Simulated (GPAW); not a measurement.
Set up this calculation in GPAW 26.7.0, as an ASE script.

* Task: relaxation of cell and atoms
* Functional: rSCAN
* Potentials or basis: GPAW PAW data sets (gpaw-data 1.2.1)
* Cutoff: 800 eV
* Basis: pw
* k mesh: 6 × 6 × 2
* Occupations: fermi-dirac, width 0.05 eV
* Spin: no spin polarisation
* Maxiter: 150
* Optimizer: LBFGS
* Fmax: 0.05 eV/Å
* Max steps: 40
* Convergence: density=1e-06 energy=1e-06 eigenstates=1e-10

The structure of SiC lies in SiC.xyz:

```xyz
8
Lattice="3.0756941497 0.0000000000 0.0000000000 -1.5378470748 2.6636292679 0.0000000000 0.0000000000 0.0000000000 10.0706464800" Properties=species:S:1:pos:R:3 pbc="T T T"
Si     0.0000000000      0.0000000000      1.8922178766
Si     0.0000000000      0.0000000000      6.9275411166
Si    -0.0000000001      1.7757528454      4.4093517947
Si     1.5378470750      0.8878764225      9.4446750347
C      0.0000000000      0.0000000000      0.0046330009
C      0.0000000000      0.0000000000      5.0399562409
C     -0.0000000001      1.7757528454      2.5156735737
C      1.5378470750      0.8878764225      7.5509968137
```

The cell is a database's computed one.

These files were run (other wordings do the same):

run.py

```python
from ase.filters import FrechetCellFilter
from ase.io import read, write
from ase.optimize import LBFGS
from gpaw import GPAW, PW

atoms = read('SiC.xyz')

calc = GPAW(mode=PW(800),
            xc='MGGA_X_RSCAN+MGGA_C_RSCAN',
            kpts={'size': (6, 6, 2), 'gamma': True},
            occupations={'name': 'fermi-dirac', 'width': 0.05},
            nbands=32,
            convergence={'density': 1e-06, 'energy': 1e-06, 'eigenstates': 1e-10},
            maxiter=150,
            txt='gpaw.txt')
atoms.calc = calc
opt = LBFGS(FrechetCellFilter(atoms), trajectory='relax.traj', logfile='-')
done = opt.run(fmax=0.05, steps=40)
calc.write('gs.gpw')
write('result.traj', atoms)
print('Converged:', done)
print('Cell:', atoms.cell.cellpar().round(4))
print('Volume:', round(atoms.get_volume(), 4))
print(atoms.get_scaled_positions().round(5))
```

Potentials or basis: GPAW PAW data sets (gpaw-data 1.2.1), pw.

Run with:

```console
$ OMP_NUM_THREADS=1 python run.py
```

It gave:

The pressure after relaxing is 0.4 GPa, the largest force after relaxing is 0.004 eV/Å and the band gap on the k mesh is 2.62 eV, indirect (least direct gap 3.80 eV).

Caveat: the k mesh is coarse; the relaxation stopped at its first step, so nothing moved; the real-space grid changes only in steps as the cell moves; the PAW data sets were made with another functional, which shifts forces and pressure a little.

Wall time 120 s on 1 thread of Arm Neoverse V2, with other jobs on the host, peak memory 0.28 GiB.
